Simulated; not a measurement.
Crystal: SnSb (Stistaite).

```
Sb Sn
1.0
     2.15341    1.24327    3.57375
    -2.15341    1.24327    3.57375
     0.00000   -2.48655    3.57375
Sb Sn
1 1
Direct
  0.50000 0.50000 0.50000
  0.00000 0.00000 0.00000
```

Base run:

```yaml
Program: an electronic-structure code
Functional: r2SCAN
Potentials_or_basis: all-electron LAPW, scalar-relativistic
Cutoff: 203 eV (chosen from the basis error)
Basis_error_allowed: 0.001 eV/atom
k_mesh: 8 × 8 × 8
Occupations: fermi-dirac, width 0.05 eV
Spin: no spin polarisation
```

Its results: pressure 0.4 GPa.

Q: The run is repeated on the same cell with these changes: functional from r2SCAN to RPBE; occupations from fermi-dirac, width 0.05 eV to gaussian, width 0.1 eV. What comes out?

A: Pressure 3.2 GPa.

Cost: of two timed runs behind this (inputs of 2 atoms), the shorter needed 8.7 s of wall time and the longer 13 s, on one thread of AMD EPYC 9R14 (Zen 4). The hosts were shared, and the program was a development build.
